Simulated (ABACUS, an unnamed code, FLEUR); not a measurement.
**10 crystals, 3 set-ups of PBEsol: the equilibrium volume**

The same calculation (PBEsol, Γ-centred k mesh with a spacing near 0.25 Å⁻¹, Fermi-Dirac smearing of 0.05 eV, no spin-orbit coupling) was run on each cell with:

- A: FLEUR, all-electron
- B: ABACUS, PseudoDojo NC SR 0.4.1 PBEsol standard, cutoffs 1034 to 1333 eV
- C: unnamed-code LAPW, all-electron LAPW, scalar-relativistic

Volumes are energy minima over scaled cells at fixed shape and fractions. Among the elements in a form other than the usual one at room conditions: As. Not every cell is the stable form of its formula. Spin polarisation and spin-orbit coupling are off unless named. Started with parallel moments: FeO, CoAl, NiSi2, VClO.

| crystal | A (Å³/atom) | B (Å³/atom) | C (Å³/atom) |
| --- | --- | --- | --- |
| FeO (R-3m, 2 atoms) | 9.562 | 9.536 | 9.565 |
| CoAl (Pm-3m) | 11.240 | 11.248 | 11.239 |
| ZnO (P6_3mc, 4 atoms) | 11.770 | 11.735 | 11.773 |
| NiSi2 (Fm-3m) | 13.088 | 13.086 | 13.086 |
| VClO (Pmmn, 6 atoms) | 16.038 | 16.022 | 16.042 |
| TiClO (Pmmn, 6 atoms) | 16.857 | 16.834 | 16.859 |
| AuAl2 (Fm-3m) | 18.013 | 17.991 | 18.006 |
| As (Cmce, 4 atoms) | 22.341 | 22.374 | 22.341 |
| SbAs (R3m, 2 atoms) | 25.875 | 25.908 | 25.875 |
| Se (P3_121, 3 atoms) | 27.340 | 27.357 | 27.339 |

Against the mean of the all-electron results, the mean absolute deviation is B 0.14 %. The largest single deviation is -0.31 %, for ZnO in B. The figures use the values as printed. The all-electron reference has errors of its own basis, so a deviation may be partly its. Meshes of this size aren't converged for metals, which the comparison doesn't need. The functional is the same throughout, so these differences measure potentials, basis sets and numerical settings.

Wall time of the runs with 2 to 6 atoms in the input, where recorded: PBEsol equation of state in the unnamed code (10 runs), 53 s to 11 min each on 1 to 4 threads. They ran on various AMD EPYC, Arm Neoverse and Intel Xeon processors. The hosts were shared, so the times are rough. The unnamed code was a development build.
